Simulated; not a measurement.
Computed with an electronic-structure code, DFT PBE, scalar-relativistic, plane waves, PAW. All cells share a 420 eV cutoff and Γ-centred k meshes spaced at most about 0.3 Å⁻¹ (about 0.25 or finer for metals, 2π included). No spin polarisation.

These are static total energies at zero pressure.

Two relaxed structures of K2S3:

A.

Space group Cmc2_1 (No. 36). a = 7.345 Å, b = 10.235 Å, c = 7.579 Å, α = 90.00°, β = 90.00°, γ = 90.00°
| atom | site | symmetry | x | y | z |
| --- | --- | --- | --- | --- | --- |
| K | 4a | m.. | 0.5000 | 0.0836 | 0.8441 |
| K | 4a | m.. | 0.5000 | 0.6056 | 0.1121 |
| S | 8b | 1 | 0.2306 | 0.8436 | 0.9993 |
| S | 4a | m.. | 0.5000 | 0.3010 | 0.1545 |

B.

Space group R-3c:H (No. 167). a = 6.392 Å, b = 6.392 Å, c = 28.906 Å, α = 90.00°, β = 90.00°, γ = 120.00°
| atom | site | symmetry | x | y | z |
| --- | --- | --- | --- | --- | --- |
| K | 12c | 3. | 0.6667 | 0.3333 | 0.1849 |
| S | 18e | .2 | 0.8846 | 0.3333 | 0.0833 |

**Question.** Which would you expect to be lower, and how large is the difference?

**Answer.** A is lower, by 0.55 eV/atom. A has space group Cmc2_1 (No. 36), 28.5 Å³/atom and a gap of 1.26 eV on its mesh; B has space group R-3c (No. 167), 34.1 Å³/atom and no gap. Counting S atoms around K (those within 1.25 times the shortest such distance or 1.15 times the sum of covalent radii; a slash parts the counts of unlike sites), A has K 7/8 and B has K 6. A and B both hold S–S units of three or more atoms. The denser one is the lower, and pressure would at first widen the difference. In A, K on its first site has 7 S at 3.24–3.37 Å and 1 K at 3.63 Å; K on its second site is surrounded by 8 S at 3.13–3.60 Å and 1 K at 3.63 Å; S on a site of symmetry 1 has 1 S at 2.11 Å, 6 K at 3.25–3.43 Å and 1 S at 3.39 Å; 1 more site not described. In B, K has 6 S at 3.19–3.25 Å; S is surrounded by 2 S at 2.41 Å and 4 K at 3.19–3.25 Å. Origin: A, reached from a cell as deposited in COD, among other starts; B, invented.

Kohn–Sham gaps at this level usually fall short of measured ones. A magnetic state wasn't ruled out in cells without spin, among them R-3c. Cells relaxed within their symmetry can be saddle points.
